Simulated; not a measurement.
## Levels of theory for ZnO2H2 (P-3m1)

All numbers come from an electronic-structure code. The values are computed, spin-unpolarised, and not measurements.

ZnO2H2 (P-3m1) from a database structure, relaxed with r2SCAN+rVV10. It is trigonal, P-3m1 (No. 164); conventional cell a = 3.174 Å, c = 4.524 Å, 7.90 Å³ an atom. Zn has 6 O at 2.10 Å; H has 1 O at 0.96 Å; O has 1 H at 0.96 Å and 3 Zn at 2.10 Å.

```cif
data_structure
_symmetry_space_group_name_H-M 'P 1'
_symmetry_Int_Tables_number 1
_cell_length_a 3.1744
_cell_length_b 3.1744
_cell_length_c 4.5244
_cell_angle_alpha 89.998
_cell_angle_beta 89.998
_cell_angle_gamma 60.001
_cell_volume 39.48
loop_
_atom_site_label
_atom_site_type_symbol
_atom_site_fract_x
_atom_site_fract_y
_atom_site_fract_z
_atom_site_occupancy
Zn1 Zn 0.07208 0.92792 0.00000 1
H1 H 0.73871 0.59462 0.44143 1
H2 H 0.40538 0.26129 0.55857 1
O1 O 0.73875 0.59458 0.22821 1
O2 O 0.40542 0.26125 0.77179 1
```

Relaxed lattice by functional, symmetry kept:
```csv
functional,k mesh,a (Å),c (Å),volume (Å³/atom)
PBE-D3(BJ),8×8×6,3.219,4.548,8.16
r2SCAN+rVV10,12×12×6,3.174,4.524,7.90
PBE-D4,12×12×6,3.219,4.560,8.18
```

On this one geometry the levels give:
```
       level   k mesh  gap (eV)      kind  edges  least direct gap (eV)       rough cost
         LDA  12×12×6      2.45  indirect  M → Γ                   2.72  40 core-seconds
         PBE  12×12×6      2.61  indirect  M → Γ                   2.87  50 core-seconds
      r2SCAN  12×12×6      3.20  indirect  M → Γ                   3.47  80 core-seconds
       HSE06    6×6×4      4.56  indirect  M → Γ                   4.89   6 core-minutes
    DDH-PBE0    6×6×4      5.80  indirect  M → Γ                   6.15   8 core-minutes
        PBE0    6×6×4      5.29  indirect  M → Γ                   5.62   6 core-minutes
Hartree-Fock    6×6×4     13.98  indirect  M → Γ                  14.48   6 core-minutes
```
PBE: smearing of 0.02 eV; the others have fixed occupations.
Wave cutoffs: 420 eV, 500 eV (r2SCAN).
Points off the special ones are mesh points or PBE's searched band edges, reused at the other levels.
Costs come from shared machines and give only the order; PBE's includes the band path. The runs had 4 threads of Intel(R) Xeon(R) Processor @ 2.50GHz (Skylake/Cascade Lake), on a shared host.

HSE06 gives an indirect gap of 4.56 eV, from M to Γ; the least direct gap is 4.89 eV at Γ.

r2SCAN covers 30 % of the step from PBE to HSE06, while HSE06 needs about 4 times r2SCAN's rough cost (on a coarser mesh). All these functionals give a gap of the same kind, indirect.

r2SCAN (ground state on 9×9×6): The clamped-ion dielectric constant comes out as 3.23 along x and y, 2.98 along z. Born charges, averaged over directions: Zn +2.28, H +0.40, O -1.54 e. PBE (ground state on 9×9×6): The electronic dielectric tensor ε∞ is 3.49 along x and y, 3.13 along z. Born charges, averaged over directions: Zn +2.28, H +0.41, O -1.55 e.

The meshes of the hybrids are coarse, so their gaps aren't converged to the digits shown.
